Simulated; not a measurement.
Structure relaxation of HfB2

The calculation used an electronic-structure code, DFT PBE, scalar-relativistic, plane waves, PAW.

The start is a database structure of HfB2, space group P6/mmm (No. 191).

Input of the last, converged step (default PAW datasets):

```yaml
crystal:
  lattice:
    - [3.1326790839, 0.0, 0.0]
    - [-1.5663395419, 2.7129796685, 0.0]
    - [0.0, 0.0, 3.47921399]
  atoms:
    - { symbol: Hf, position: [0.0, 0.0, 0.0] }
    - { symbol: B, position: [0.33333333, 0.66666667, 0.5] }
    - { symbol: B, position: [0.66666667, 0.33333333, 0.5] }
basis:
  ecutwfc: 420
kpoints:
  mp_grid: { grid: [18, 18, 14] }
hamiltonian:
  xc: pbe
scf:
  occupations: { method: gaussian, width: 0.1 }
output:
  forces: true
  stress: true
  eigenvalues: true
relax:
  adjacent_minimum: "off"
  f_tol: 0.01
  max_steps: 80
  cell: { stress_tol: 0.05 }
```

Launched as:

```bash
dft run input.yaml --threads 1 --pin off --max-ram 2560MiB --backend cpu --events-out ev --progress --plain --runs-dir out
```

End of the output:

```
SCF converged after 5 iterations
Free energy (F): -16036.214570 eV
Harris-Foulkes:  -16036.214570 eV  (|F-HF|=6.37e-11)
Internal energy: -16036.212877 eV  (E = F + TS)
E sigma→0 (E₀):  -16036.213723 eV
Entropy (-TS):   -0.001693 eV (-0.564 meV/atom)
Fermi energy:    20.508375 eV
--- Per-component energies (eV) ---
  E_band       = 124.890535
  E_kinetic    = 525.439653
  E_local      = -5289.772588  (includes V_loc(G=0)·N_el)
  E_nonlocal   = -1221.881583
  E_hartree    = 2520.338515
  E_xc         = -366.856354
  E_vxc        = -346.097409  (∫ρ·V_xc dr)
  E_paw        = -7085.346759  (= ΣΔE_a)
  E_vpaw       = 1416.525468  (= ΣTr[D̂ρ^β])
  E_aug_tail   = -0.000008  (compensation charges beyond the density's cutoff)
  E_ewald      = -5118.133752
  E_smearing   = -0.001693  (= −TS)
  E_closure    = 0.000000  (closes the sum)
  Σ components = -16036.214570   (vs F -16036.214570, Δ=0.00e0)
--- Forces (eV/Å), atoms counted from 1 ---
  atom   1  Hf     0.00000000     0.00000000     0.00000000
  atom   2  B      0.00000000     0.00000000     0.00000000
  atom   3  B      0.00000000     0.00000000     0.00000000
  max |Σ_I F_I| component: 5.55e-17 eV/Å
--- Stress (GPa, compression-positive) ---
        0.018788       0.000000       0.000000
        0.000000       0.018788       0.000000
        0.000000       0.000000       0.010645
  P = ⅓ Tr σ = 0.0161 GPa (0.161 kbar)
--- Relaxed structure (4 steps of the walk, 4 accepted, 1 SCFs on fresh bases) ---
  F+E_penalty+E_count = -16036.21457008 eV   max|allowed force component| = 3.701e-16 eV/Å   (the final SCF, on the basis selected at the relaxed cell)
  cell:  # Å, volume = 29.8711 Å³
    - [3.145965, 0.000000, 0.000000]
    - [-1.572982, 2.724485, 0.000000]
    - [0.000000, 0.000000, 3.485079]
  atoms:
    - { symbol: Hf, position: [0.000000, 0.000000, 0.000000] }
    - { symbol: B, position: [0.333333, 0.666667, 0.500000] }
    - { symbol: B, position: [0.666667, 0.333333, 0.500000] }
```

Total energies depend on the potentials used, so only differences within one code and one set of settings carry meaning.

The result has space group P6/mmm (No. 191). Hf is coordinated by 12 B at 2.52 Å; B is coordinated by 3 B at 1.82 Å.

Against the elements it lies at -1.01 eV/atom. Energies over the elements count from the elements' standard structures at the same level, with no empirical corrections.

For metals, differences of a few meV/atom aren't resolved. Spin–orbit coupling is left out.

A structure relaxed within its symmetry needn't be a true minimum.

Timing: 4 timed runs behind this (inputs of 2 to 12 atoms) needed 0.82 s to 1.7 min of wall time each, on 1 to 8 threads (processor not recorded). Of these: PBE single point, 3.2 s on one thread; PBE cell relaxation, 1.7 min on one thread. The times give a sense of scale, and aren't a controlled comparison. The program was a development build.
